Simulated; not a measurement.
K2HgO2 (started from an entry of an open crystallographic database), relaxed with r2SCAN. The symmetry is I4/mmm (No. 139, tetragonal); a = 3.899 Å, c = 13.955 Å in the conventional setting, 21.22 Å³ an atom. Around K lie 5 O at 2.64–2.79 Å; around Hg lie 2 O at 1.97 Å; around O lie 1 Hg at 1.97 Å and 5 K at 2.64–2.79 Å.

```yaml
crystal:
  lattice:
    - [-1.94963, 1.94963, 6.97760]
    - [1.94963, -1.94963, 6.97760]
    - [1.94963, 1.94963, -6.97760]
  atoms:
    - { symbol: K, position: [0.33015, 0.33015, 0.00000] }
    - { symbol: K, position: [0.66985, 0.66985, 0.00000] }
    - { symbol: Hg, position: [0.00000, 0.00000, 0.00000] }
    - { symbol: O, position: [0.14104, 0.14104, 0.00000] }
    - { symbol: O, position: [0.85896, 0.85896, 0.00000] }
```

4 runs of a PAW code on this cell differ in the functional (and in the settings that go with it). Levels are in eV from each run's valence top; v1 is the last filled band, c1 the first empty one.

Run A, mean stress -3.2 GPa (compression positive):
```tsv
point	v2	v1	c1	c2
Γ	0.00	0.00	2.17	5.55
X	-0.26	-0.24	3.17	3.54
P	-0.25	-0.25	3.34	3.34
N	-0.73	-0.29	2.14	3.89
```

Run B, mean stress +2.0 GPa (compression positive):
```tsv
point	v2	v1	c1	c2
Γ	0.00	0.00	2.32	5.79
X	-0.25	-0.24	3.29	3.63
P	-0.25	-0.25	3.45	3.45
N	-0.69	-0.28	2.25	4.00
```

Run C, mean stress 0.0 GPa (compression positive):
```tsv
point	v2	v1	c1	c2
Γ	0.00	0.00	2.70	6.24
X	-0.25	-0.24	3.63	3.96
P	-0.25	-0.25	3.79	3.79
N	-0.68	-0.28	2.50	4.43
```

Run D, mean stress +0.4 GPa (compression positive):
```tsv
point	v2	v1	c1	c2
Γ	0.00	0.00	3.77	7.44
X	-0.27	-0.26	4.60	4.93
P	-0.26	-0.26	4.76	4.76
N	-0.71	-0.29	3.44	5.70
```

Task: Match the runs to LDA, PBE, r2SCAN, HSE06.

Result: A is LDA, B is PBE, C is r2SCAN, D is HSE06. In order of the gap: LDA 2.12, PBE 2.23, r2SCAN 2.49, HSE06 3.42 eV. The stress vanishes for r2SCAN, which relaxed the cell.

No spin polarisation and no zero-point or thermal motion.

Spin-orbit coupling is left out; in compounds of Pb, Bi, Tl or Hg it can lower a gap by up to about 1 eV, split its edges or invert the bands.

The stress of a hybrid is loosely converged in these runs.

Wall time of the runs with 5 atoms in the input, where recorded: LDA single point, 9.8 s; PBE band structure, 11 s; r2SCAN single point, 22 s; PBE relaxation, 31 s; r2SCAN relaxation, 87 s. They ran on 2 threads (processor not recorded). Launch command: `dft run input.yaml --threads 2 --pin off --max-ram 29491MiB --backend cpu --events-out ev --progress --plain --runs-dir out`. This isn't a like-for-like benchmark. The program was a development build.
